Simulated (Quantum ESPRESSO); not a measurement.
# AgI (F-43m) in Quantum ESPRESSO: equation of state

Aim: energy against volume of AgI in PBE, for its equilibrium volume and stiffness.

Everything below comes from runs of Quantum ESPRESSO 7.5. Logs are shortened: lines on timing, memory, paths and dates and some standing lists are left out, and cuts for length are marked.

**1. The crystal as given**

It takes space group F-43m (No. 216, cubic). Conventional cell: a = 6.473 Å, b = 6.473 Å, c = 6.473 Å, α = 90.00°, β = 90.00°, γ = 90.00°. I (site symmetry -43m) has 4 Ag at 2.80 Å as nearest neighbours. Ag (site symmetry -43m) is surrounded by 4 I at 2.80 Å.

Measurements of this composition are mostly on another form, of space group No. 229.

**2. Single point, PBE, 31.87 Å³/atom**

The input, pw.in:

```
&CONTROL
  calculation = 'scf'
  prefix = 'pwscf'
  outdir = './tmp'
  pseudo_dir = './pseudo'
  tprnfor = .true.
  tstress = .true.
  disk_io = 'nowf'
/
&SYSTEM
  ibrav = 0
  nat = 2
  ntyp = 2
  ecutwfc = 60
  ecutrho = 440
  nbnd = 20
  occupations = 'smearing'
  smearing = 'fd'
  degauss = 0.00367493
/
&ELECTRONS
  conv_thr = 4d-10
  electron_maxstep = 120
  mixing_beta = 0.5
/
ATOMIC_SPECIES
I    126.9045 I.pbe-n-kjpaw_psl.0.2.UPF
Ag   107.8682 Ag_ONCV_PBE-1.0.oncvpsp.upf
CELL_PARAMETERS angstrom
   0.0000000000    3.1704304409    3.1704304409
   3.1704304409    0.0000000000    3.1704304409
   3.1704304409    3.1704304409    0.0000000000
ATOMIC_POSITIONS crystal
I      0.7500000000    0.7500000000    0.7500000000
Ag     0.0000000000    0.0000000000    0.0000000000
K_POINTS automatic
7 7 7 0 0 0
```

Potentials or basis: SSSP 1.3 efficiency PBE.

Command:

```console
$ OMP_NUM_THREADS=1 pw.x -in pw.in > pw.out
```

pw.out:

```text
This program is part of the open-source Quantum ESPRESSO suite
     for quantum simulation of materials; please cite
         "P. Giannozzi et al., J. Phys.:Condens. Matter 21 395502 (2009);
         "P. Giannozzi et al., J. Phys.:Condens. Matter 29 465901 (2017);
         "P. Giannozzi et al., J. Chem. Phys. 152 154105 (2020);
     in publications or presentations arising from this work. More details at

     Message from routine setup:
     using ibrav=0 with symmetry is DISCOURAGED, use correct ibrav instead

     G-vector sticks info
     --------------------
     sticks:   dense  smooth     PW     G-vecs:    dense   smooth      PW
     Sum        2173    1189    349                66953    26933    4285

     Using Slab Decomposition

     bravais-lattice index     =            0
     lattice parameter (alat)  =       8.4729  a.u.
     unit-cell volume          =     430.1117 (a.u.)^3
     number of atoms/cell      =            2
     number of atomic types    =            2
     number of electrons       =        26.00
     number of Kohn-Sham states=           20
     kinetic-energy cutoff     =      60.0000  Ry
     charge density cutoff     =     440.0000  Ry
     scf convergence threshold =      4.0E-10
     mixing beta               =       0.5000
     number of iterations used =            8  plain     mixing
     Exchange-correlation= PBE
                           (   1   4   3   4   0   0   0)

     celldm(1)=   8.472900  celldm(2)=   0.000000  celldm(3)=   0.000000
     celldm(4)=   0.000000  celldm(5)=   0.000000  celldm(6)=   0.000000

     crystal axes: (cart. coord. in units of alat)
               a(1) = (   0.000000   0.707107   0.707107 )
               a(2) = (   0.707107   0.000000   0.707107 )
               a(3) = (   0.707107   0.707107   0.000000 )

     reciprocal axes: (cart. coord. in units 2 pi/alat)
               b(1) = ( -0.707107  0.707107  0.707107 )
               b(2) = (  0.707107 -0.707107  0.707107 )
               b(3) = (  0.707107  0.707107 -0.707107 )

     PseudoPot. # 1 for I  read from file:
     I.pbe-n-kjpaw_psl.0.2.UPF
     Pseudo is Projector augmented-wave + core cor, Zval =  7.0
     Generated using "atomic" code by A. Dal Corso  v.5.0.99 svn rev. 10869
     Shape of augmentation charge: PSQ
     Using radial grid of 1247 points,  4 beta functions with:
                l(1) =   0
                l(2) =   0
                l(3) =   1
                l(4) =   1
     Q(r) pseudized with 0 coefficients

     PseudoPot. # 2 for Ag read from file:
     Ag_ONCV_PBE-1.0.oncvpsp.upf
     Pseudo is Norm-conserving, Zval = 19.0
     Generated using ONCVPSP code by D. R. Hamann
     Using radial grid of 1398 points,  6 beta functions with:
                l(1) =   0
                l(2) =   0
                l(3) =   1
                l(4) =   1
                l(5) =   2
                l(6) =   2

     atomic species   valence    mass     pseudopotential
     I                 7.00   126.90450     I ( 1.00)
     Ag               19.00   107.86820     Ag( 1.00)

     24 Sym. Ops. (no inversion) found

   Cartesian axes

     site n.     atom                  positions (alat units)
         1        I      tau(   1) = (   1.0606602   1.0606602   1.0606602  )
         2        Ag     tau(   2) = (   0.0000000   0.0000000   0.0000000  )

     number of k points=    20  Fermi-Dirac smearing, width (Ry)=  0.0037
                       cart. coord. in units 2pi/alat
        k(    1) = (   0.0000000   0.0000000   0.0000000), wk =   0.0058309
        k(    2) = (   0.1010153   0.1010153  -0.1010153), wk =   0.0466472
        k(    3) = (   0.2020305   0.2020305  -0.2020305), wk =   0.0466472
        k(    4) = (   0.3030458   0.3030458  -0.3030458), wk =   0.0466472
        k(    5) = (   0.2020305  -0.0000000   0.0000000), wk =   0.0349854
        k(    6) = (   0.3030458   0.1010153  -0.1010153), wk =   0.1399417
[... 12 lines left out ...]
        k(   19) = (  -0.1010153  -0.5050763   0.7071068), wk =   0.1399417
        k(   20) = (   0.0000000  -0.4040610   0.6060915), wk =   0.1399417

     Dense  grid:    66953 G-vectors     FFT dimensions: (  60,  60,  60)

     Smooth grid:    26933 G-vectors     FFT dimensions: (  45,  45,  45)

     Initial potential from superposition of free atoms

     starting charge      25.9996, renormalised to      26.0000
     Starting wfcs are   14 randomized atomic wfcs +    6 random wfcs

     Self-consistent Calculation

     iteration #  1     ecut=    60.00 Ry     beta= 0.50
     Davidson diagonalization with overlap
     ethr =  1.00E-02,  avg # of iterations =  5.0

     Threshold (ethr) on eigenvalues was too large:
     Diagonalizing with lowered threshold

     Davidson diagonalization with overlap
     ethr =  5.62E-04,  avg # of iterations =  1.6

     total energy              =    -666.22735346 Ry
     estimated scf accuracy    <       0.14393682 Ry

     iteration #  2     ecut=    60.00 Ry     beta= 0.50
     Davidson diagonalization with overlap
     ethr =  5.54E-04,  avg # of iterations =  2.2

     total energy              =    -666.26789170 Ry
     estimated scf accuracy    <       0.02074930 Ry

     iteration #  3     ecut=    60.00 Ry     beta= 0.50
     Davidson diagonalization with overlap
     ethr =  7.98E-05,  avg # of iterations =  2.8

     total energy              =    -666.27164418 Ry
     estimated scf accuracy    <       0.00096729 Ry

     iteration #  4     ecut=    60.00 Ry     beta= 0.50
     Davidson diagonalization with overlap
     ethr =  3.72E-06,  avg # of iterations =  4.3

     total energy              =    -666.27180062 Ry
     estimated scf accuracy    <       0.00002538 Ry

     iteration #  5     ecut=    60.00 Ry     beta= 0.50
     Davidson diagonalization with overlap
     ethr =  9.76E-08,  avg # of iterations =  2.4

     total energy              =    -666.27180474 Ry
     estimated scf accuracy    <       0.00000497 Ry

     iteration #  6     ecut=    60.00 Ry     beta= 0.50
     Davidson diagonalization with overlap
     ethr =  1.91E-08,  avg # of iterations =  2.0

     total energy              =    -666.27180553 Ry
     estimated scf accuracy    <       0.00000102 Ry

     iteration #  7     ecut=    60.00 Ry     beta= 0.50
     Davidson diagonalization with overlap
     ethr =  3.93E-09,  avg # of iterations =  2.0

     total energy              =    -666.27180576 Ry
     estimated scf accuracy    <       0.00000003 Ry

     iteration #  8     ecut=    60.00 Ry     beta= 0.50
     Davidson diagonalization with overlap
     ethr =  9.86E-11,  avg # of iterations =  2.7

     total energy              =    -666.27180577 Ry
     estimated scf accuracy    <          3.6E-09 Ry

     iteration #  9     ecut=    60.00 Ry     beta= 0.50
     Davidson diagonalization with overlap
     ethr =  1.37E-11,  avg # of iterations =  2.0

     End of self-consistent calculation

          k = 0.0000 0.0000 0.0000 (  3383 PWs)   bands (ev):

   -84.2479 -47.7334 -47.7334 -47.7334  -6.4666   2.0745   2.0745   2.0745
     3.3243   3.3243   6.7484   6.7484   6.7484   8.1297  12.3577  12.3577
    12.3577  16.0893  16.9179  16.9179

          k = 0.1010 0.1010-0.1010 (  3392 PWs)   bands (ev):

   -84.2479 -47.7335 -47.7334 -47.7334  -6.4037   2.0424   2.1133   2.1133
     3.3199   3.3199   5.8314   6.5855   6.5855   8.8995  12.1678  12.6057
    12.6057  16.2016  16.2016  16.7693

          k = 0.2020 0.2020-0.2020 (  3386 PWs)   bands (ev):

   -84.2479 -47.7337 -47.7334 -47.7334  -6.2566   2.0249   2.1962   2.1962
     3.3285   3.3285   4.5606   6.2375   6.2375   9.4620  12.7251  12.9127
    12.9127  16.1975  16.1975  16.2603

          k = 0.3030 0.3030-0.3030 (  3386 PWs)   bands (ev):

   -84.2479 -47.7338 -47.7334 -47.7334  -6.1323   2.1183   2.2556   2.2556
     3.3609   3.3609   3.6567   5.9636   5.9636   9.4820  12.8909  12.8909
    13.9226  16.1498  17.4149  17.4149

          k = 0.2020-0.0000 0.0000 (  3379 PWs)   bands (ev):

   -84.2479 -47.7335 -47.7334 -47.7334  -6.3828   1.9953   2.1471   2.1471
     3.2876   3.3467   5.9215   6.3262   6.3262   9.2405  11.6096  12.9618
    12.9618  15.0882  17.0205  17.5183

          k = 0.3030 0.1010-0.1010 (  3384 PWs)   bands (ev):

   -84.2479 -47.7336 -47.7334 -47.7334  -6.2635   1.9567   2.2267   2.2376
     3.2747   3.3662   4.9347   5.9386   6.0295   9.9684  11.5485  13.1346
    13.4612  15.0871  16.9677  17.7341

          k = 0.4041 0.2020-0.2020 (  3377 PWs)   bands (ev):

   -84.2479 -47.7338 -47.7335 -47.7335  -6.1302   2.0487   2.2959   2.3104
     3.3233   3.3815   3.9059   5.6402   5.6976  10.1267  12.2146  13.3609
    13.4608  16.2462  17.4795  17.8068

          k =-0.2020-0.4041 0.4041 (  3374 PWs)   bands (ev):

   -84.2479 -47.7338 -47.7335 -47.7335  -6.0876   2.1863   2.2867   2.3139
     3.3408   3.3527   3.5874   5.3729   5.7791  10.1289  12.3426  13.2683
    14.1082  16.6528  17.2118  17.6795

          k =-0.1010-0.3030 0.3030 (  3381 PWs)   bands (ev):

   -84.2479 -47.7337 -47.7335 -47.7334  -6.1716   2.0811   2.2358   2.2505
     3.2996   3.3721   4.2169   5.4262   6.1307  10.1352  12.5773  12.9046
    13.1364  15.7339  17.2439  17.8849

          k =-0.0000-0.2020 0.2020 (  3397 PWs)   bands (ev):

   -84.2479 -47.7336 -47.7334 -47.7334  -6.3125   2.0136   2.1610   2.1829
     3.2914   3.3473   5.2059   5.8975   6.4947   9.6504  12.0167  12.8126
    12.9370  15.4130  16.4473  17.8670

          k = 0.4041-0.0000 0.0000 (  3391 PWs)   bands (ev):

   -84.2479 -47.7337 -47.7335 -47.7335  -6.1869   1.8463   2.3524   2.3524
     3.2470   3.3974   4.8958   5.4859   5.4859  10.4297  10.7034  14.1739
    14.4248  14.4248  17.2975  20.0074

          k = 0.5051 0.1010-0.1010 (  3386 PWs)   bands (ev):

   -84.2479 -47.7338 -47.7335 -47.7335  -6.0815   1.8679   2.4544   2.4652
     3.3122   3.4104   4.1714   5.0729   5.2012  10.5325  11.0733  13.7685
    14.7811  16.1044  17.8881  19.5550

          k =-0.1010-0.5051 0.5051 (  3380 PWs)   bands (ev):

   -84.2479 -47.7338 -47.7336 -47.7335  -6.0281   2.0412   2.4568   2.5515
     3.3178   3.3692   3.6588   4.6827   5.2996  10.6427  11.9682  13.9729
    14.3892  15.8738  17.4034  19.2623

          k = 0.0000-0.4041 0.4041 (  3372 PWs)   bands (ev):

   -84.2479 -47.7337 -47.7336 -47.7335  -6.0694   2.1851   2.3371   2.3636
     3.3037   3.3107   3.9390   4.6469   5.7096  10.7902  12.2526  13.4170
    13.8104  16.0757  16.4920  19.4962

          k = 0.6061-0.0000 0.0000 (  3382 PWs)   bands (ev):

   -84.2479 -47.7338 -47.7335 -47.7335  -6.0216   1.7617   2.5922   2.5922
     3.3803   3.4385   4.0512   4.8276   4.8276  10.2022  10.5683  15.2268
    16.2649  16.2649  17.5912  19.6039

          k =-0.0000-0.6061 0.6061 (  3374 PWs)   bands (ev):

   -84.2479 -47.7338 -47.7336 -47.7335  -5.9978   1.8409   2.5923   2.6449
     3.4160   3.5359   3.6653   4.5846   4.8738  10.3937  10.9779  15.0060
    15.7568  16.2740  17.9768  19.2269

          k = 0.4041 0.2020 0.0000 (  3394 PWs)   bands (ev):

   -84.2479 -47.7337 -47.7335 -47.7335  -6.1505   1.9708   2.2966   2.3532
     3.2827   3.3872   4.4192   5.1371   5.7964  10.6968  11.5145  12.7804
    14.2790  15.3583  17.9687  18.9878

          k =-0.2020-0.4041 0.6061 (  3361 PWs)   bands (ev):

   -84.2479 -47.7338 -47.7336 -47.7335  -6.0566   2.1283   2.2993   2.4864
     3.3124   3.3668   3.7717   4.8374   5.4545  10.9305  11.9809  12.9485
    14.5948  15.8996  17.6424  18.7308

          k =-0.1010-0.5051 0.7071 (  3368 PWs)   bands (ev):

   -84.2479 -47.7338 -47.7336 -47.7335  -6.0163   1.9328   2.4880   2.6035
     3.3667   3.4411   3.8425   4.5809   4.9788  11.0019  11.1182  13.7081
    15.2715  16.4307  18.3969  18.7933

          k = 0.0000-0.4041 0.6061 (  3368 PWs)   bands (ev):

   -84.2479 -47.7338 -47.7336 -47.7335  -6.0054   2.1079   2.4010   2.6319
     3.2485   3.4737   3.7356   4.3931   5.0531  11.2370  11.9706  13.3824
    14.2126  16.4126  17.7192  19.6315

     the Fermi energy is     7.4717 ev

!    total energy              =    -666.27180577 Ry
     estimated scf accuracy    <          2.2E-11 Ry
     smearing contrib. (-TS)   =      -0.00000000 Ry
     internal energy E=F+TS    =    -666.27180577 Ry

     The total energy is F=E-TS. E is the sum of the following terms:
     one-electron contribution =    -217.38555457 Ry
     hartree contribution      =     115.25545523 Ry
     xc contribution           =     -68.93786337 Ry
     ewald contribution        =    -174.68058291 Ry
     one-center paw contrib.   =    -320.52326016 Ry

     convergence has been achieved in   9 iterations

     Forces acting on atoms (cartesian axes, Ry/au):

     atom    1 type  1   force =    -0.00000000    0.00000000    0.00000000
     atom    2 type  2   force =     0.00000000    0.00000000    0.00000000

     Total force =     0.000000     Total SCF correction =     0.000000

     Computing stress (Cartesian axis) and pressure

          total   stress  (Ry/bohr**3)                   (kbar)     P=       52.37
   0.00035603  -0.00000000  -0.00000000           52.37       -0.00       -0.00
  -0.00000000   0.00035603  -0.00000000           -0.00       52.37       -0.00
  -0.00000000  -0.00000000   0.00035603           -0.00       -0.00       52.37

=------------------------------------------------------------------------------=
   JOB DONE.
=------------------------------------------------------------------------------=
```

It took 30 s on 1 thread of Arm Neoverse V1, shared host; peak memory 0.15 GiB.

Results:

```
Free energy            : -9065.0897 eV
Pressure               : 5.2 GPa
Band gap on the k mesh : 1.38 eV, direct
```

Caveat: spin-orbit coupling is left out, which moves the levels of the heavy elements.

**3. Single point, PBE, 32.55 Å³/atom**

pw.in: that of step 2 with these lines changed.

```diff
@@ -29,5 +29,5 @@
 CELL_PARAMETERS angstrom
-   0.0000000000    3.1704304409    3.1704304409
-   3.1704304409    0.0000000000    3.1704304409
-   3.1704304409    3.1704304409    0.0000000000
+   0.0000000000    3.1927581514    3.1927581514
+   3.1927581514    0.0000000000    3.1927581514
+   3.1927581514    3.1927581514    0.0000000000
 ATOMIC_POSITIONS crystal
```

Potentials or basis: SSSP 1.3 efficiency PBE.

Command:

```console
$ OMP_NUM_THREADS=1 pw.x -in pw.in > pw.out
```

Wall time 30 s (1 thread of Arm Neoverse V1, shared host); peak memory 0.15 GiB.

It converged, with:

```yaml
Free_energy: -9065.1296 eV
Pressure: 4.2 GPa
Band_gap_on_the_k_mesh: 1.38 eV, direct
```

Caveat: spin-orbit coupling is left out, which moves the levels of the heavy elements.

**4. Single point, PBE, 33.22 Å³/atom**

pw.in: that of step 3 with these lines changed.

```diff
@@ -29,5 +29,5 @@
 CELL_PARAMETERS angstrom
-   0.0000000000    3.1927581514    3.1927581514
-   3.1927581514    0.0000000000    3.1927581514
-   3.1927581514    3.1927581514    0.0000000000
+   0.0000000000    3.2147778690    3.2147778690
+   3.2147778690    0.0000000000    3.2147778690
+   3.2147778690    3.2147778690    0.0000000000
 ATOMIC_POSITIONS crystal
```

Command:

```console
$ OMP_NUM_THREADS=1 pw.x -in pw.in > pw.out
```

Run time: 30 s. Hardware: 1 thread of Arm Neoverse V1, shared host; peak memory 0.15 GiB.

The run converged. Its results:

```yaml
Free_energy: -9065.1612 eV
Pressure: 3.3 GPa
Band_gap_on_the_k_mesh: 1.38 eV, direct
```

Caveat: spin-orbit coupling is left out, which moves the levels of the heavy elements.

**5. Single point, PBE, 33.90 Å³/atom**

pw.in: that of step 4 with these lines changed.

```diff
@@ -29,5 +29,5 @@
 CELL_PARAMETERS angstrom
-   0.0000000000    3.2147778690    3.2147778690
-   3.2147778690    0.0000000000    3.2147778690
-   3.2147778690    3.2147778690    0.0000000000
+   0.0000000000    3.2365000000    3.2365000000
+   3.2365000000    0.0000000000    3.2365000000
+   3.2365000000    3.2365000000    0.0000000000
 ATOMIC_POSITIONS crystal
```

Command:

```console
$ OMP_NUM_THREADS=1 pw.x -in pw.in > pw.out
```

Wall time 30 s (1 thread of Arm Neoverse V1, shared host); peak memory 0.15 GiB.

It converged, with:

```
Free energy            : -9065.1854 eV
Pressure               : 2.5 GPa
Band gap on the k mesh : 1.38 eV, direct
```

Caveat: spin-orbit coupling is left out, which moves the levels of the heavy elements.

(Continued in part 2 of 2.)
